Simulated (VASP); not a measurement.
Crystal: ScF3.

```
Sc F
1.0
     4.01245    0.00000    0.00000
     0.00000    4.01245    0.00000
     0.00000    0.00000    4.01245
Sc F
1 3
Direct
  0.00000 0.00000 0.00000
  0.50000 0.00000 0.00000
  0.00000 0.50000 0.00000
  0.00000 0.00000 0.50000
```

```yaml
Program: VASP 6.6.1
Task: relaxation of cell and atoms
Functional: PBE
Potentials_or_basis: VASP PAW PBE potentials, release 64 (Sc_sv, F)
Cutoff: 600 eV
k_mesh: 8 × 8 × 8
Occupations: gaussian, width 0.03 eV
Spin: no spin polarisation
```

At the start: pressure 4.1 GPa; volume 16.15 Å³/atom.

How do energy, volume and symmetry change on relaxing?

Over 3 steps the energy falls by 8.6 meV/atom and the volume is 16.84 Å³/atom (+4.3 %); space group Pm-3m (No. 221, to 0.05 Å).

Step by step:
```
step  energy change (eV)  largest force (eV/Å)  pressure (GPa)  volume (Å³)
   1              0.0000                0.0000            4.11        64.60
   2             -0.0287                0.0000           -1.48        68.55
   3             -0.0342                0.0000           -0.03        67.37
```

Final structure:
```xyz
4
Lattice="4.0690 0.0000 0.0000 0.0000 4.0690 0.0000 0.0000 0.0000 4.0690" Properties=species:S:1:pos:R:3 pbc="T T T"
Sc    0.0000    0.0000    0.0000
F     2.0345    0.0000    0.0000
F     0.0000    2.0345    0.0000
F     0.0000    0.0000    2.0345
```

Cost: the PBE cell relaxation behind this (4 atoms in its input) took 60 s of wall time on one MPI rank of Intel Xeon Platinum 8259CL (Skylake/Cascade Lake). Command: `mpirun -np 1 vasp_std > vasp.out`. The host was shared with other jobs, which can slow a run.
